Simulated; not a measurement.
Crystal: WO3.

```xyz
12
Lattice="7.2980 0.0000 0.0000 -3.6490 6.3203 0.0000 0.0000 0.0000 3.8990" Properties=species:S:1:pos:R:3 pbc="T T T"
W    -1.8245    3.1601    0.0000
W     1.8245    3.1601    0.0000
W     3.6490    0.0000    0.0000
O     2.3208    1.3399    0.0000
O    -1.3282    4.9804    0.0000
O     3.6490    3.6405    0.0000
O     1.3282    4.9804    0.0000
O     4.9772    1.3399    0.0000
O     0.0000    2.6798    0.0000
O    -1.8245    3.1601    1.9495
O     1.8245    3.1601    1.9495
O     3.6490    0.0000    1.9495
```

* Program: an electronic-structure code
* Task: relaxation of cell and atoms
* Functional: PBEsol
* Potentials or basis: built-in PAW
* Cutoff: 420 eV (not typed: the program's choice for these potentials)
* k mesh: 3 × 3 × 5
* Occupations: fermi-dirac, width 0.05 eV
* Spin: no spin polarisation
* Hubbard terms: W d U = 5 eV

At the start: volume 14.99 Å³/atom.

Question: How do energy, volume and symmetry change on relaxing?

Answer: It ends after 6 steps; space group P6/mmm (No. 191, to 0.05 Å).

The path:
```
step  energy change (eV)  largest force (eV/Å)  volume (Å³)
   1              0.0000                0.0967       179.84
   2             -0.2685                0.0585       179.73
   3             -0.2692                0.0037       179.80
   4             -0.2737                0.0038       179.80
   5             -0.2736                0.0005       179.82
   6             -0.2733                0.0005       179.82
```

Final structure:
```cif
data_structure
_symmetry_space_group_name_H-M 'P 1'
_symmetry_Int_Tables_number 1
_cell_length_a 7.3912
_cell_length_b 7.3912
_cell_length_c 3.8007
_cell_angle_alpha 90.000
_cell_angle_beta 90.000
_cell_angle_gamma 120.000
_cell_volume 179.82
loop_
_atom_site_label
_atom_site_type_symbol
_atom_site_fract_x
_atom_site_fract_y
_atom_site_fract_z
_atom_site_occupancy
W1 W 0.00000 0.50000 0.00000 1
W2 W 0.50000 0.50000 0.00000 1
W3 W 0.50000 0.00000 0.00000 1
O1 O 0.42877 0.21439 0.00000 1
O2 O 0.21439 0.78561 0.00000 1
O3 O 0.78561 0.57123 0.00000 1
O4 O 0.57123 0.78561 0.00000 1
O5 O 0.78561 0.21439 0.00000 1
O6 O 0.21439 0.42877 0.00000 1
O7 O 0.00000 0.50000 0.50000 1
O8 O 0.50000 0.50000 0.50000 1
O9 O 0.50000 0.00000 0.50000 1
```

Caveat: the plane-wave basis is chosen anew once the cell has moved, so the energies of steps on either side of that aren't comparable; the pressure holds a Pulay correction of +0.6 GPa for the finite cutoff; the PAW data sets come from PBE, with cores solved anew for the run's functional, which leaves a small shift of forces and pressure.

Time and hardware: a run of the PBEsol+U cell relaxation behind this (12 atoms in its input) took 17 s of wall time on 4 threads of Arm Neoverse V1, with a peak memory of 0.62 GiB. Launch command: `dft run input.yaml --threads 4 --pin off --max-ram 11264MiB --backend cpu --events-out ev --progress --plain --runs-dir out`. The host was shared with other jobs. The program was a development build.
